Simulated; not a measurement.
Input and command of a calculation (plane waves; scalar-relativistic PAW potentials unless the input names others):

```yaml
crystal:
  lattice:
    - [0.0, 6.1665861326, 0.0]
    - [6.2270969509, 1.5416465331, 0.0062237377]
    - [1.3979837197, 3.0832930663, -5.7089372637]
  atoms:
    - { symbol: Si, position: [0.6658493978, 0.6865127565, 0.3245238575], spin: 0.143 }
    - { symbol: Ga, position: [0.1721631923, 0.6829939266, 0.314176652] }
    - { symbol: Ga, position: [0.3278368077, 0.3170060734, 0.685823348] }
    - { symbol: Ga, position: [0.8278368077, 0.3170060734, 0.685823348] }
    - { symbol: Ga, position: [0.1475992839, 0.8201473951, 0.7947277347] }
    - { symbol: Ga, position: [0.6475992839, 0.8201473951, 0.7947277347] }
    - { symbol: Ga, position: [0.8524007161, 0.1798526049, 0.2052722653] }
    - { symbol: Ga, position: [0.3524007161, 0.1798526049, 0.2052722653] }
    - { symbol: O, position: [0.6316853401, 0.0244449317, 0.2411657806], spin: 0.143 }
    - { symbol: O, position: [0.1196680793, 0.0079505931, 0.2566885449] }
    - { symbol: O, position: [0.3803319207, 0.9920494069, 0.7433114551] }
    - { symbol: O, position: [0.8803319207, 0.9920494069, 0.7433114551] }
    - { symbol: O, position: [0.3052161727, 0.6601867141, 0.5547392384], spin: 0.143 }
    - { symbol: O, position: [0.8151824374, 0.6607389575, 0.5417429319], spin: 0.143 }
    - { symbol: O, position: [0.684281716, 0.3343445218, 0.4489108066], spin: 0.143 }
    - { symbol: O, position: [0.1953194799, 0.3473905677, 0.4356657563] }
    - { symbol: O, position: [0.4728463946, 0.3270182628, 0.8907980793] }
    - { symbol: O, position: [0.9728463946, 0.3270182628, 0.8907980793] }
    - { symbol: O, position: [0.5416335857, 0.6785897454, 0.1036132499], spin: 0.143 }
    - { symbol: O, position: [0.0359994325, 0.6660143354, 0.1096620451], spin: 0.143 }
  host:
    lattice:
      - [6.2270969509, -1.5416465331, 0.0062237377]
      - [6.2270969509, 1.5416465331, 0.0062237377]
      - [-1.3979837197, 0.0, 5.7089372637]
    atoms:
      - { symbol: Ga, position: [0.3414969633, 0.3414969633, 0.685823348] }
      - { symbol: Ga, position: [0.6585030367, 0.6585030367, 0.314176652] }
      - { symbol: Ga, position: [0.9100736975, 0.9100736975, 0.2052722653] }
      - { symbol: Ga, position: [0.0899263025, 0.0899263025, 0.7947277347] }
      - { symbol: O, position: [0.5039752966, 0.5039752966, 0.7433114551] }
      - { symbol: O, position: [0.4960247034, 0.4960247034, 0.2566885449] }
      - { symbol: O, position: [0.8263047162, 0.8263047162, 0.4356657563] }
      - { symbol: O, position: [0.1736952838, 0.1736952838, 0.5643342437] }
      - { symbol: O, position: [0.1635091314, 0.1635091314, 0.1092019207] }
      - { symbol: O, position: [0.8364908686, 0.8364908686, 0.8907980793] }
basis:
  ecutwfc: 420
  xc_grid: 2
kpoints:
  mp_grid: { grid: [1, 1, 1], shift: [0.5, 0.5, 0.5] }
hamiltonian:
  xc: pbe
scf:
  occupations: { method: gaussian, width: 0.01 }
output:
  forces: true
  eigenvalues: true
magnetization:
  spin_polarized: true
relax:
  adjacent_minimum: "off"
  f_tol: 0.025
  max_steps: 45
```

```bash
dft run input.yaml --threads 4 --pin off --max-ram 8192MiB --backend cpu --events-out ev --progress --plain --runs-dir out
```

Abridged log:
```
Basis set: ecut = 420 eV, 4295 PW (Γ), exchange–correlation on 90×90×90 points (8 copies of the dense FFT grid, shifted against one another)
Bands: 105, of which v1, the nominal top of the filled ones, is band 84 counted from 1 (83 counted from 0)
Symmetry: 1 space group operations
k-points: 1
SCF iter   1: F=—  HF=-33937.367433 eV  |F-HF|=—  |Δ(HF+E_count)|=         —  Δρ=5.35e-2 (↑5.20e-2 ↓5.35e-2) dr2=1.51e1  dr2_m=7.07e-2  M=1.000 μB ∫|m|=1.064 μB  β_m=0.30  ethr=3.10e-3  ⟨swp⟩=6.0  Hψ=694  notcnv=0
spin=Collinear: Resta preconditioning applied to the charge; magnetization (m = ρ↑ − ρ↓) channel mixes plain (no charge-response kernel on spin).
SCF iter   2: F=—  HF=-33934.207629 eV  |F-HF|=—  |Δ(HF+E_count)|=    3.16e0  Δρ=3.44e-2 (↑3.31e-2 ↓3.44e-2) dr2=5.46e0  dr2_m=4.12e-2  M=1.000 μB ∫|m|=1.061 μB  β_m=0.30  ethr=3.10e-3  ⟨swp⟩=3.0  Hψ=419  notcnv=0  defer=28
SCF iter   3: F=—  HF=-33932.549995 eV  |F-HF|=—  |Δ(HF+E_count)|=    1.66e0  Δρ=1.24e-2 (↑1.22e-2 ↓1.24e-2) dr2=5.71e-1  dr2_m=3.42e-2  M=1.000 μB ∫|m|=1.066 μB  β_m=0.30  ethr=3.10e-3  ⟨swp⟩=4.0  Hψ=362  notcnv=0  defer=28
SCF iter   4: F=—  HF=-33932.343714 eV  |F-HF|=—  |Δ(HF+E_count)|=   2.06e-1  Δρ=4.67e-3 (↑4.67e-3 ↓4.22e-3) dr2=7.02e-2  dr2_m=2.01e-2  M=1.000 μB ∫|m|=1.071 μB  β_m=0.30  ethr=3.42e-4  ⟨swp⟩=2.0  Hψ=400  notcnv=0  defer=28
SCF iter   5: F=—  HF=-33932.384221 eV  |F-HF|=—  |Δ(HF+E_count)|=   4.05e-2  Δρ=3.30e-3 (↑3.30e-3 ↓2.99e-3) dr2=2.35e-2  dr2_m=1.10e-2  M=1.000 μB ∫|m|=1.074 μB  β_m=0.30  ethr=4.20e-5  ⟨swp⟩=2.0  Hψ=340  notcnv=0  defer=28
SCF iter   6: F=—  HF=-33932.404295 eV  |F-HF|=—  |Δ(HF+E_count)|=   2.01e-2  Δρ=1.94e-3 (↑1.94e-3 ↓1.92e-3) dr2=4.95e-3  dr2_m=5.87e-3  M=1.000 μB ∫|m|=1.077 μB  β_m=0.30  ethr=1.40e-5  ⟨swp⟩=3.5  Hψ=365  notcnv=0  defer=28
SCF iter   7: F=—  HF=-33932.410835 eV  |F-HF|=—  |Δ(HF+E_count)|=   6.54e-3  Δρ=1.31e-3 (↑1.28e-3 ↓1.31e-3) dr2=6.54e-4  dr2_m=3.21e-3  M=1.000 μB ∫|m|=1.079 μB  β_m=0.30  ethr=2.96e-6  ⟨swp⟩=2.5  Hψ=364  notcnv=0  defer=28
Mixer restart at iter 7: flushing history
spin-set hold released at iteration 7 (site moments contracting): the magnetisation degrees of freedom join the quasi-Newton model from the next iteration; the mixer history was flushed
SCF iter   8: F=—  HF=-33932.413090 eV  |F-HF|=—  |Δ(HF+E_count)|=   2.25e-3  Δρ=9.79e-4 (↑9.79e-4 ↓9.74e-4) dr2=2.88e-4  dr2_m=1.84e-3  M=1.000 μB ∫|m|=1.081 μB  β_m=0.65  ethr=3.92e-7  ⟨swp⟩=2.0  Hψ=272  notcnv=0  defer=28
   ...
SCF iter   7: F=-33933.705808 eV  HF=-33933.705808 eV  |F-HF|=4.79e-9  |Δ(HF+E_count)|=   1.32e-7  Δρ=2.71e-6 (↑2.59e-6 ↓2.71e-6) dr2=5.83e-8  dr2_m=5.77e-10  M=1.000 μB ∫|m|=1.128 μB  β_m=0.80  ethr=5.99e-11  ⟨swp⟩=10.0  Hψ=831  notcnv=0
SCF iter   8: F=-33933.705808 eV  HF=-33933.705808 eV  |F-HF|=1.08e-8  |Δ(HF+E_count)|=   2.06e-8  Δρ=1.55e-6 (↑1.55e-6 ↓1.54e-6) dr2=1.64e-8  dr2_m=1.64e-10  M=1.000 μB ∫|m|=1.128 μB  ethr=3.49e-11  ⟨swp⟩=2.0  Hψ=589  notcnv=0
SCF 15 converged in 8 iterations: F = -33933.705808 eV  dr2 = 1.64e-8
relax step  15: F+E_penalty+E_count = -33933.70580811 eV  Δ(F+E_penalty+E_count) = -7.598e-4 eV  max|allowed force component| = 3.860e-2 eV/Å  Δτ_max = 0.0076 Å  (8 SCF iters, accepted)
SCF iter   1: F=—  HF=-33933.706193 eV  |F-HF|=—  |Δ(HF+E_count)|=         —  Δρ=2.41e-4 (↑2.34e-4 ↓2.41e-4) dr2=2.02e-4  dr2_m=1.20e-5  M=1.000 μB ∫|m|=1.128 μB  β_m=0.30  ethr=9.82e-7  ⟨swp⟩=2.0  Hψ=438  notcnv=0  defer=30
spin=Collinear: Resta preconditioning applied to the charge; magnetization (m = ρ↑ − ρ↓) channel mixes plain (no charge-response kernel on spin).
SCF iter   2: F=—  HF=-33933.706165 eV  |F-HF|=—  |Δ(HF+E_count)|=   2.81e-5  Δρ=1.64e-4 (↑1.58e-4 ↓1.64e-4) dr2=9.04e-5  dr2_m=5.85e-6  M=1.000 μB ∫|m|=1.128 μB  β_m=0.58  ethr=1.21e-7  ⟨swp⟩=1.0  Hψ=242  notcnv=0  defer=30
SCF iter   3: F=—  HF=-33933.706026 eV  |F-HF|=—  |Δ(HF+E_count)|=   1.39e-4  Δρ=3.23e-5 (↑3.23e-5 ↓2.90e-5) dr2=6.38e-6  dr2_m=1.55e-7  M=1.000 μB ∫|m|=1.128 μB  β_m=0.56  ethr=5.42e-8  ⟨swp⟩=2.0  Hψ=287  notcnv=0  defer=30
SCF iter   4: F=—  HF=-33933.706026 eV  |F-HF|=—  |Δ(HF+E_count)|=   1.49e-7  Δρ=1.06e-5 (↑1.06e-5 ↓1.01e-5) dr2=9.72e-7  dr2_m=1.40e-8  M=1.000 μB ∫|m|=1.128 μB  β_m=0.78  ethr=3.82e-9  ⟨swp⟩=2.0  Hψ=327  notcnv=0  defer=30
   ...
Free energy (F): -33933.706026 eV
Harris-Foulkes:  -33933.706026 eV  (|F-HF|=3.94e-9)
Internal energy: -33933.706026 eV  (E = F + TS)
E sigma→0 (E₀):  -33933.706026 eV
Fermi energy:    11.636576 eV
--- Forces (eV/Å), atoms counted from 1 ---
  atom   1  Si     0.00550608    -0.00358572    -0.00590022
  atom   2  Ga     0.00111644    -0.00417176     0.00653901
  atom   3  Ga     0.00011336     0.01240460    -0.00288618
  atom   4  Ga    -0.00174446    -0.00444587     0.00402383
  atom   5  Ga     0.00129014     0.01359764    -0.00884835
  atom   6  Ga    -0.00383454    -0.01127411     0.00263846
  atom   7  Ga    -0.00183062    -0.00246662     0.00211028
  atom   8  Ga    -0.00404232     0.00392142     0.00010337
  atom   9  O     -0.00763450    -0.00335952     0.00231822
  atom  10  O      0.00011294     0.00156391     0.00030469
  atom  11  O      0.00517257     0.00169036     0.00546589
  atom  12  O     -0.01083829     0.00252861    -0.00391130
  atom  13  O     -0.00384829    -0.00601795     0.00079999
  atom  14  O      0.00836712    -0.00047381    -0.00487620
  atom  15  O      0.00824816     0.00039232    -0.00261617
  atom  16  O      0.00148550    -0.00119470    -0.00499739
  atom  17  O     -0.00175650     0.00307361    -0.00323653
  atom  18  O      0.00375124    -0.00105033     0.00523621
  atom  19  O      0.00423829     0.00289227     0.00271731
  atom  20  O     -0.00385413    -0.00397907     0.00503456
--- Relaxed structure (16 steps of the walk, 11 accepted, 0 SCFs on fresh bases) ---
  F+E_penalty+E_count = -33933.70602617 eV   max|allowed force component| = 1.360e-2 eV/Å
  atoms:
    - { symbol: Si, position: [0.66154186, 0.67945300, 0.31707584] }
    - { symbol: Ga, position: [0.17108963, 0.67797429, 0.30774934] }
    - { symbol: Ga, position: [0.33162502, 0.32503822, 0.68763342] }
    - { symbol: Ga, position: [0.83259003, 0.31565209, 0.68572474] }
    - { symbol: Ga, position: [0.16105955, 0.81101870, 0.80193960] }
    - { symbol: Ga, position: [0.65188059, 0.82499871, 0.79143725] }
    - { symbol: Ga, position: [0.84998970, 0.17700228, 0.20210009] }
    - { symbol: Ga, position: [0.35135052, 0.17107308, 0.20770736] }
    - { symbol: O, position: [0.61984854, -0.01066592, 0.26049653] }
    - { symbol: O, position: [0.11653684, 0.00461250, 0.25346474] }
    - { symbol: O, position: [0.38885326, 1.00848584, 0.73974023] }
    - { symbol: O, position: [0.89095452, 0.99383424, 0.73801351] }
    - { symbol: O, position: [0.34702850, 0.65728040, 0.52797822] }
    - { symbol: O, position: [0.78952682, 0.65403541, 0.56028655] }
    - { symbol: O, position: [0.69441987, 0.36161498, 0.42042933] }
    - { symbol: O, position: [0.19621711, 0.34831183, 0.43111040] }
    - { symbol: O, position: [0.47865818, 0.33155514, 0.89428376] }
    - { symbol: O, position: [0.97600986, 0.33491462, 0.88894899] }
    - { symbol: O, position: [0.54573083, 0.68154308, 0.11317473] }
    - { symbol: O, position: [-0.02588226, 0.67358197, 0.14145989] }
```

Apart from outputs and empty bands, the input differs from a reference run on usual settings in kpoints.mp_grid.grid: [2, 2, 2] → [1, 1, 1]. The reference, at the same start, ended its own course with largest force 0.002 eV/Å, gap on the mesh 0.45 eV. This run converged in 130 SCF iterations over all its steps (reference: 47) with an energy at zero smearing 31.24 meV/atom below the reference's, largest force 0.016 eV/Å, gap on the mesh 0.59 eV. Its k mesh is looser than usual, and the result moved.

Time: 81 s on 4 threads of AMD EPYC (Zen 3) (shared host), peak memory 0.59 GiB.